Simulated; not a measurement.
# Bi (P2_1/m): further runs

The runs below take Bi through band structure, phonons, elastic constants, with PBEsol.

Program: an electronic-structure code. These are calculated values, not measurements. Logs are shortened: lines on timing, memory, paths and dates and some standing lists are left out, and cuts for length are marked.

### 1 The crystal as given

Symmetry: P2_1/m, No. 11, monoclinic system. The conventional cell has a = 4.658 Å, b = 4.526 Å, c = 6.521 Å, α = 90.00°, β = 93.04°, γ = 90.00°. Bi (site symmetry m) is surrounded by 6 Bi at 3.24 to 3.26 Å. Around Bi (site symmetry m) lie 6 Bi at 3.24 to 3.26 Å.

This isn't the form of Bi at room conditions, which is rhombohedral.

### 2 Band structure, PBEsol, spin-orbit coupling, no magnetisation

Contents of input.yaml:

```yaml
crystal:
  lattice:
    - [4.6584121839, 0.0, 0.0]
    - [0.0, 4.52638858, 0.0]
    - [-0.3459734563, 0.0, 6.5119480672]
  atoms:
    - { symbol: Bi, position: [0.25137492, 0.25, 0.74873338] }
    - { symbol: Bi, position: [0.74862508, 0.75, 0.25126662] }
    - { symbol: Bi, position: [0.24988769, 0.25, 0.24888033] }
    - { symbol: Bi, position: [0.75011231, 0.75, 0.75111967] }
hamiltonian:
  xc: pbesol
  pseudopotentials: { kind: paw_fr }
magnetization:
  noncollinear: true
  spin_orbit: true
kpoints:
  mp_grid: { grid: [6, 6, 4] }
  band_path:
    path:
      - [[0.0, 0.0, 0.0], [0.0, 0.0, 0.5], [-0.4824080547, 0.0, 0.5358277403], [-0.5, 0.0, 0.5], [-0.5, 0.5, 0.5], [-0.5175919453, 0.5, 0.4641722597], [-0.5, 0.5, 0.0], [-0.5, 0.0, 0.0], [-0.5175919453, 0.0, 0.4641722597]]
      - [[-0.4824080547, 0.5, 0.5358277403], [0.0, 0.5, 0.5], [0.0, 0.5, 0.0]]
      - [[0.0, 0.0, 0.5], [0.0, 0.5, 0.5]]
    npoints: 14
scf:
  occupations: { method: fermi_dirac, width: 0.05 }
  n_extra_bands: 10
output:
  forces: true
  stress: true
  eigenvalues: true
  fatbands: true
```

Potentials or basis: built-in PAW.

Command:

```bash
$ dft run input.yaml --threads 2 --pin off --max-ram 5632MiB --backend cpu --events-out ev --progress --plain --runs-dir out
```

Log:

```text
Warning: RAYON_NUM_THREADS=2 ignored (pool sized by the plan → 2); use --threads N
scf.n_extra_bands = 10 over 60 filled bands (N_el = 60.0): the run solves 70 bands
Engine: dft, x86_64-unknown-linux-gnu
Pseudopotentials: kind: paw_fr
Pseudopotential: Bi, paw_fr, valence charge 15, recommended cutoff 420 eV (normal), Bi.paw#standard-fr
Functional definition: PBEsol
  exchange = pbesol_x
  correlation = pbesol_c
non-collinear run that drives no moment, with spin-orbit: no starting moment large enough to seed its density (crystal.atoms[].spin), no starting occupations that ask for one, no magnetisation constraint and no magnetic field, so the semilocal B_xc is pinned to zero
Crystal: 4 atoms, lattice volume = 137.310 Å³
Basis set: ecut = 420 eV, 2669 PW (Γ), exchange–correlation on 64×64×90 points (8 copies of the dense FFT grid, shifted against one another)
Bands: 70, of which v1, the nominal top of the filled ones, is band 60 counted from 1 (59 counted from 0)
Symmetry: 4 space group operations + 4 with time reversal
Magnetic group: BNS 11.51 (UNI 58), of the structure as read, at distance tolerance 5.2e-5 Å
k-points: 56 of 144
Projection manifold: j_resolved (fully-relativistic pseudo-atomic orbitals)
Non-local potential: Bi, projectors of the file, l = 0: 2, l = 1: 4, l = 2: 4, l = 3: 4
PAW form: soft (Blöchl's): semilocal exchange-correlation on the pseudo side does not see the compensation charge
PAW frozen core: Bi, regenerated for the run's functional, and the local potential with it (the file was generated under x = pbe(κ = 0.804, μ = 0.2195149727645171), c = pbe(β = 0.06672455060314922))
PAW one-centre angular grid: Bi, 590 points (default); XC on 64 Gauss nodes
Initial density: superposition of atomic densities (chi_scale 0.1, normalization cell)
Initial wavefunctions: pseudopotential atomic-orbital guess
Functional: x = pbesol(κ = 0.804, μ = 0.12345679012345678), c = pbesol(β = 0.046)
SCF iter   1: F=—  HF=-49131.379503 eV  |F-HF|=—  |Δ(HF+E_count)|=         —  Δρ=7.19e-3  dr2=6.58e-2  dr2_m=0.00e0 (ungated)  ethr=3.10e-3  |M|=0.00e0 ∫|m|=0.00e0 μB  |m|>n=0.0e0 m-floor=0.0e0 τ_xc=0.0e0  β_m=0.30  ⟨swp⟩=7.8  Hψ=9459  notcnv=0  defer=10
preconditioner: auto → Kerker (q_TF=auto, 2.377 Å⁻¹)  [metal: Δε(μ)=0.040 eV  Ē_g=18.985 eV  σ=0.050 eV  W_gap=0.20  n_scr=30 (ndim 8)  ℏωp=24.5 eV  f_vac=0.000  D(μ)=3.87/eV (n_scr^D=28)]
spin=Noncollinear: Kerker preconditioning applied to the charge; magnetization (m_x, m_y, m_z) channels mix plain (no charge-response kernel on spin).
SCF iter   2: F=—  HF=-49131.375538 eV  |F-HF|=—  |Δ(HF+E_count)|=   3.96e-3  Δρ=5.59e-3  dr2=4.04e-2  dr2_m=0.00e0 (ungated)  ethr=1.10e-4  |M|=0.00e0 ∫|m|=0.00e0 μB  |m|>n=0.0e0 m-floor=0.0e0 τ_xc=0.0e0  β_m=0.65  ⟨swp⟩=1.7  Hψ=2374  notcnv=0  defer=82
SCF iter   3: F=—  HF=-49131.375353 eV  |F-HF|=—  |Δ(HF+E_count)|=   1.85e-4  Δρ=1.18e-3  dr2=2.44e-3  dr2_m=0.00e0 (ungated)  ethr=6.73e-5  |M|=0.00e0 ∫|m|=0.00e0 μB  |m|>n=0.0e0 m-floor=0.0e0 τ_xc=0.0e0  β_m=0.82  ⟨swp⟩=2.6  Hψ=3613  notcnv=0  defer=82
SCF iter   4: F=—  HF=-49131.375368 eV  |F-HF|=—  |Δ(HF+E_count)|=   1.45e-5  Δρ=5.62e-4  dr2=2.46e-4  dr2_m=0.00e0 (ungated)  ethr=4.07e-6  |M|=0.00e0 ∫|m|=0.00e0 μB  |m|>n=0.0e0 m-floor=0.0e0 τ_xc=0.0e0  β_m=0.86  ⟨swp⟩=2.0  Hψ=3570  notcnv=0  defer=82
SCF iter   5: F=—  HF=-49131.375330 eV  |F-HF|=—  |Δ(HF+E_count)|=   3.82e-5  Δρ=1.62e-4  dr2=5.90e-5  dr2_m=0.00e0 (ungated)  ethr=4.09e-7  |M|=0.00e0 ∫|m|=0.00e0 μB  |m|>n=0.0e0 m-floor=0.0e0 τ_xc=0.0e0  β_m=0.93  ⟨swp⟩=2.0  Hψ=3559  notcnv=0  defer=82
SCF iter   6: F=—  HF=-49131.375397 eV  |F-HF|=—  |Δ(HF+E_count)|=   6.73e-5  Δρ=4.03e-5  dr2=3.96e-6  dr2_m=0.00e0 (ungated)  ethr=9.83e-8  |M|=0.00e0 ∫|m|=0.00e0 μB  |m|>n=0.0e0 m-floor=0.0e0 τ_xc=0.0e0  β_m=0.96  ⟨swp⟩=2.0  Hψ=2342  notcnv=0  defer=82
SCF iter   7: F=-49131.375399 eV  HF=-49131.375399 eV  |F-HF|=2.68e-8  |Δ(HF+E_count)|=   1.49e-6  Δρ=4.67e-6  dr2=4.35e-8  dr2_m=0.00e0 (ungated)  ethr=1.67e-10  |M|=0.00e0 ∫|m|=0.00e0 μB  |m|>n=0.0e0 m-floor=0.0e0 τ_xc=0.0e0  ⟨swp⟩=8.4  Hψ=10367  notcnv=0
SCF 1 converged in 7 iterations: F = -49131.375399 eV  dr2 = 4.35e-8
NSCF: frozen V_eff on 157 k-points
SCF converged after 7 iterations
Magnetization: |M| = 0.0000 μB,  M = (+0.0000, +0.0000, +0.0000) μB
Absolute magnetization: 0.0000 μB (∫|m|)
  site 0: m = (+0.0000, +0.0000, +0.0000) μB, |m| = 0.0000 μB  (R = 1.34 Å)
  site 1: m = (+0.0000, +0.0000, +0.0000) μB, |m| = 0.0000 μB  (R = 1.34 Å)
  site 2: m = (+0.0000, +0.0000, +0.0000) μB, |m| = 0.0000 μB  (R = 1.34 Å)
  site 3: m = (+0.0000, +0.0000, +0.0000) μB, |m| = 0.0000 μB  (R = 1.34 Å)
Free energy (F): -49131.375399 eV
Harris-Foulkes:  -49131.375399 eV  (|F-HF|=2.68e-8)
Internal energy: -49131.343671 eV  (E = F + TS)
E sigma→0 (E₀):  -49131.359535 eV
Entropy (-TS):   -0.031728 eV (-7.932 meV/atom)
Fermi energy:    9.812842 eV
--- Per-component energies (eV) ---
  E_band       = -414.900022
  E_kinetic    = 1216.824789
  E_local      = -6116.145343  (includes V_loc(G=0)·N_el)
  E_nonlocal   = 2250.763364
  E_hartree    = 1983.158362
  E_xc         = -602.334014
  E_vxc        = -577.318681  (∫ρ·V_xc dr)
  E_paw        = -42205.827537  (= ΣΔE_a)
  E_vpaw       = -1155.328259  (= ΣTr[D̂ρ^β])
  E_aug_tail   = -0.001596  (compensation charges beyond the density's cutoff)
  E_ewald      = -5658.190332
  E_core_change = 0.408636  (= ΣΔE_core)
  E_smearing   = -0.031728  (= −TS)
  E_closure    = -0.000000  (closes the sum)
  Σ components = -49131.375399   (vs F -49131.375399, Δ=0.00e0)
--- Forces (eV/Å), atoms counted from 1 ---
  atom   1  Bi    -0.00724452    -0.00000000    -0.00644006
  atom   2  Bi     0.00724452     0.00000000     0.00644006
  atom   3  Bi    -0.00674491    -0.00000000    -0.00353717
  atom   4  Bi     0.00674491     0.00000000     0.00353717
  max |Σ_I F_I| component: 1.30e-18 eV/Å
--- Stress (GPa, compression-positive) ---
       -0.022167      -0.000000       0.061384
       -0.000000      -0.057573       0.000000
        0.061384       0.000000      -0.599321
  P = ⅓ Tr σ = -0.2264 GPa (-2.264 kbar)
--- Band table (eV; the first three rows and the last of 56) ---
  k-point 0: bands = ["-14.3419", "-14.3419", "-14.3386", "-14.3386", "-14.3317", "-14.3317", "-14.3147", "-14.3147", "-14.2758", "-14.2758", "-14.2699", "-14.2699", "-14.2692", "-14.2692", "-14.2580", "-14.2580", "-11.4219", "-11.4219", "-11.4157", "-11.4157", "-11.4073", "-11.4073", "-11.4023", "-11.4023", "-11.3569", "-11.3569", "-11.3341", "-11.3341", "-11.2785", "-11.2785", "-11.2455", "-11.2455", "-11.1933", "-11.1933", "-11.1916", "-11.1916", "-11.1831", "-11.1831", "-11.1692", "-11.1692", "-3.1096", "-3.1096", "-1.2217", "-1.2217", "0.7186", "0.7186", "2.5898", "2.5898", "4.7724", "4.7724", "5.9517", "5.9517", "6.8847", "6.8847", "7.3774", "7.3774", "9.0818", "9.0818", "9.4517", "9.4517", "11.0441", "11.0441", "12.6126", "12.6126", "13.5450", "13.5450", "13.7743", "13.7743", "13.9219", "13.9219"]
  k-point 1: bands = ["-14.3410", "-14.3410", "-14.3377", "-14.3377", "-14.3237", "-14.3237", "-14.3068", "-14.3068", "-14.2832", "-14.2832", "-14.2750", "-14.2750", "-14.2676", "-14.2676", "-14.2596", "-14.2596", "-11.4198", "-11.4198", "-11.4142", "-11.4142", "-11.3918", "-11.3918", "-11.3910", "-11.3910", "-11.3488", "-11.3488", "-11.3281", "-11.3281", "-11.2982", "-11.2982", "-11.2395", "-11.2395", "-11.2149", "-11.2149", "-11.2021", "-11.2021", "-11.1847", "-11.1847", "-11.1733", "-11.1733", "-2.9178", "-2.9178", "-1.6350", "-1.6350", "0.9012", "0.9012", "2.1621", "2.1621", "5.6765", "5.6765", "6.1221", "6.1221", "6.9103", "6.9103", "7.5856", "7.5856", "8.8513", "8.8513", "9.9601", "9.9601", "10.1931", "10.1931", "12.7444", "12.7444", "12.8056", "12.8056", "13.2922", "13.2922", "14.1061", "14.1061"]
  k-point 2: bands = ["-14.3391", "-14.3391", "-14.3391", "-14.3391", "-14.3027", "-14.3027", "-14.3025", "-14.3025", "-14.2897", "-14.2897", "-14.2896", "-14.2896", "-14.2636", "-14.2636", "-14.2635", "-14.2635", "-11.4160", "-11.4160", "-11.4160", "-11.4160", "-11.3680", "-11.3680", "-11.3677", "-11.3677", "-11.3459", "-11.3459", "-11.3454", "-11.3454", "-11.2749", "-11.2749", "-11.2742", "-11.2742", "-11.2221", "-11.2221", "-11.2218", "-11.2218", "-11.1806", "-11.1806", "-11.1806", "-11.1806", "-2.3743", "-2.3743", "-2.3705", "-2.3705", "1.4250", "1.4250", "1.4306", "1.4306", "6.5489", "6.5489", "6.5522", "6.5522", "7.8079", "7.8079", "7.8128", "7.8128", "8.1510", "8.1510", "8.1549", "8.1549", "12.0054", "12.0054", "12.0176", "12.0176", "12.8025", "12.8025", "12.8085", "12.8085", "13.3738", "13.3738"]
  k-point 55: bands = ["-14.3236", "-14.3236", "-14.3236", "-14.3236", "-14.3235", "-14.3235", "-14.3235", "-14.3235", "-14.2690", "-14.2690", "-14.2690", "-14.2690", "-14.2689", "-14.2689", "-14.2689", "-14.2689", "-11.3823", "-11.3823", "-11.3823", "-11.3823", "-11.3820", "-11.3820", "-11.3820", "-11.3820", "-11.2963", "-11.2963", "-11.2963", "-11.2963", "-11.2958", "-11.2958", "-11.2958", "-11.2958", "-11.2289", "-11.2289", "-11.2289", "-11.2289", "-11.2285", "-11.2285", "-11.2285", "-11.2285", "-0.4676", "-0.4676", "-0.4676", "-0.4676", "-0.4630", "-0.4630", "-0.4630", "-0.4630", "5.4661", "5.4661", "5.4661", "5.4661", "5.4693", "5.4693", "5.4693", "5.4693", "9.8921", "9.8921", "9.8921", "9.8921", "9.9005", "9.9005", "9.9005", "9.9005", "15.0970", "15.0970", "15.0970", "15.0970", "15.1045", "15.1045"]
```

It took 3.5 min on 2 threads of Intel Xeon Platinum 8259CL at 2.50GHz (Skylake/Cascade Lake), shared host; peak memory 1.6 GiB.

Results:

- Free energy: -49131.3754 eV
- Pressure: -0.2 GPa
- Largest force: 0.010 eV/Å
- Band gap on the k mesh: none (metal or under the smearing width)

Forces in eV/Å, atoms in the order of the input:
```
Bi  -0.007  0.000 -0.006
Bi   0.007  0.000  0.006
Bi  -0.007  0.000 -0.004
Bi   0.007  0.000  0.004
```

Levels at the corners of the path, in eV from the Fermi level:
| point | band 56 | band 57 | band 58 | band 59 | band 60 | band 61 | band 62 | band 63 | band 64 | band 65 |
| --- | --- | --- | --- | --- | --- | --- | --- | --- | --- | --- |
| Γ | -2.44 | -0.73 | -0.73 | -0.36 | -0.36 | 1.23 | 1.23 | 2.80 | 2.80 | 3.73 |
| Y | -2.00 | -1.66 | -1.66 | -1.66 | -1.66 | 2.19 | 2.19 | 2.20 | 2.20 | 2.99 |
| H | -1.37 | -0.04 | -0.04 | 0.24 | 0.24 | 0.33 | 0.33 | 0.39 | 0.39 | 0.41 |
| C | -1.32 | 0.10 | 0.10 | 0.10 | 0.10 | 0.45 | 0.45 | 0.46 | 0.46 | 0.49 |
| E | -4.34 | 0.08 | 0.08 | 0.08 | 0.08 | 0.09 | 0.09 | 0.09 | 0.09 | 5.28 |
| M1 | -4.24 | -0.26 | -0.26 | -0.26 | -0.26 | 0.43 | 0.43 | 0.43 | 0.43 | 5.02 |
| A | -3.88 | -2.43 | -2.43 | -2.43 | -2.43 | 2.79 | 2.79 | 2.79 | 2.79 | 3.73 |
| X | -1.66 | -0.33 | -0.33 | -0.31 | -0.31 | 0.42 | 0.42 | 0.44 | 0.44 | 1.76 |
| H1 | -1.37 | -0.04 | -0.04 | 0.24 | 0.24 | 0.33 | 0.33 | 0.39 | 0.39 | 0.41 |
| M | -4.24 | -0.26 | -0.26 | -0.26 | -0.26 | 0.43 | 0.43 | 0.43 | 0.43 | 5.02 |
| D | -1.56 | 0.14 | 0.14 | 0.14 | 0.14 | 0.15 | 0.15 | 0.15 | 0.15 | 0.49 |
| Z | -1.84 | -0.53 | -0.53 | -0.53 | -0.53 | 0.25 | 0.25 | 0.25 | 0.25 | 1.51 |
| Y | -2.00 | -1.66 | -1.66 | -1.66 | -1.66 | 2.19 | 2.19 | 2.20 | 2.20 | 2.99 |
| D | -1.56 | 0.14 | 0.14 | 0.14 | 0.14 | 0.15 | 0.15 | 0.15 | 0.15 | 0.49 |

Caveat: the PAW data sets come from PBE, with cores solved anew for the run's functional, which leaves a small shift of forces and pressure.

(Continued in part 2 of 2.)
